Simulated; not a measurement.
# Ca3BiN: a single-point run

The task is a single-point run on Ca3BiN. The structure is shown as the input types it.

Method: DFT, PBEsol, all-electron PAW with datasets made for the crystal, scalar-relativistic.

### 1 Starting point

The structure is cubic, space group Pm-3m (No. 221). The conventional cell has a = 4.900 Å, b = 4.900 Å, c = 4.900 Å, α = 90.00°, β = 90.00°, γ = 90.00°. Around Ca (site symmetry 4/mmm) lie 2 N at 2.45 Å. Bi (site symmetry m-3m) has 12 Ca at 3.47 Å as nearest neighbours. N (site symmetry m-3m) is surrounded by 6 Ca at 2.45 Å.

As a file:

```cif
data_structure
_symmetry_space_group_name_H-M 'P 1'
_symmetry_Int_Tables_number 1
_cell_length_a 4.9004
_cell_length_b 4.9004
_cell_length_c 4.9004
_cell_angle_alpha 90.000
_cell_angle_beta 90.000
_cell_angle_gamma 90.000
_cell_volume 117.67
loop_
_atom_site_label
_atom_site_type_symbol
_atom_site_fract_x
_atom_site_fract_y
_atom_site_fract_z
_atom_site_occupancy
Ca1 Ca 0.50000 0.00000 0.50000 1
Ca2 Ca 0.00000 0.50000 0.50000 1
Ca3 Ca 0.50000 0.50000 0.00000 1
Bi1 Bi 0.00000 0.00000 0.00000 1
N1 N 0.50000 0.50000 0.50000 1
```

### 2 The run

File input.yaml:

```yaml
crystal:
  lattice:
    - [4.90035347, 0.0, 0.0]
    - [0.0, 4.90035347, 0.0]
    - [0.0, 0.0, 4.90035347]
  atoms:
    - { symbol: Ca, position: [0.5, 0.0, 0.5] }
    - { symbol: Ca, position: [0.0, 0.5, 0.5] }
    - { symbol: Ca, position: [0.5, 0.5, 0.0] }
    - { symbol: Bi, position: [0.0, 0.0, 0.0] }
    - { symbol: "N", position: [0.5, 0.5, 0.5] }
kpoints:
  mp_grid: { grid: [5, 5, 5] }
  band_path:
    path:
      - [0.0, 0.0, 0.0]
      - [0.0, 0.5, 0.0]
      - [0.5, 0.5, 0.0]
      - [0.0, 0.0, 0.0]
      - [0.5, 0.5, 0.5]
      - [0.0, 0.5, 0.0]
      - [0.5, 0.5, 0.5]
      - [0.5, 0.5, 0.0]
    npoints: 8
scf:
  occupations: { method: fermi_dirac, width: 0.01 }
  convergence: { dr2_threshold: 1.0e-14 }
  max_iter: 60
hamiltonian:
  xc: pbesol
  pseudopotentials: { kind: all_electron, datasets: crystal }
output:
  forces: true
  stress: true
  eigenvalues: true
  efg: { contact_densities: true }
```

The run is started by

```
> dft run input.yaml --threads 2 --pin off --max-ram 6144MiB --backend cpu --events-out ev --progress --plain --runs-dir out
```

Q: Will this input give a usable result? If not, why, and what should change?

This run ends as converged, with warnings (crystal datasets made, gradients without spin orbit). Convergence says nothing about whether the input makes sense.

In the input, scf.convergence.dr2_threshold is 1.0e-14. The risk: threshold needlessly tight. Once met, so tight a threshold does no harm; it costs cycles.

To check: delete scf.convergence.dr2_threshold (the default then holds).

Of two timed runs behind this (inputs of 5 atoms), the shorter needed 9.6 s of wall time and the longer 13 s, on 2 threads of Intel Xeon 6975P-C (Granite Rapids). The hosts were shared, so the times are rough. The program was a development build.
